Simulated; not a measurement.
**Density of states of YS**

```xyz
2
Lattice="0.0000 2.7437 2.7437 2.7437 0.0000 2.7437 2.7437 2.7437 0.0000" Properties=species:S:1:pos:R:3 pbc="T T T"
Y     2.7437    2.7437    2.7437
S     0.0000    0.0000    0.0000
```

The cell is COD entry 1539528, as deposited and not checked against the literature; nothing was relaxed.

Spin polarisation is left out, and whether a magnetic state lies lower isn't shown here.

Computed with an electronic-structure code, DFT, PBE, all-electron LAPW, scalar-relativistic.

The runs use a Γ-centred 8×8×8 k mesh, Fermi–Dirac smearing of 0.01 eV, basis error target 0.25 meV/atom, no spin polarisation.

States per eV and cell, averaged over 0.6 eV, from -7.0 to 0.0 eV, with energies (bin centres) from the Fermi level; empty bins are left out. The partial columns, the largest 3 alone, are projections on Löwdin-orthogonalised atomic shells (those that the program's projection atoms carry: the occupied ones and, for some elements, an empty d or f shell; other empty shells have no column), summed over atoms of an element. Weights on diffuse s and p shells depend on that basis and aren't pure angular character.

```
E (eV)  total  S 3p  Y 4d  Y 5s
  -6.8   0.51  0.31  0.11  0.06
  -6.2   1.78  1.20  0.32  0.20
  -5.6   0.95  0.72  0.13  0.06
  -5.0   4.65  3.47  1.05  0.01
  -4.4   1.84  1.49  0.30  0.00
  -3.8   0.28  0.24  0.03  0.00
  -2.0   0.09  0.00  0.08  0.00
  -1.4   0.30  0.03  0.26  0.00
  -0.8   0.50  0.05  0.42  0.00
  -0.2   0.84  0.08  0.68  0.01
```

Question: Which of the resolved shells contributes most within 0.3 eV of the Fermi level?

Answer: Y 4d, with 81 % of all states there; S 3p follows with 10 %.

Time and hardware: the run behind this (2 atoms in its input) took 4.5 s of wall time on one thread (processor not recorded). The program was a development build.
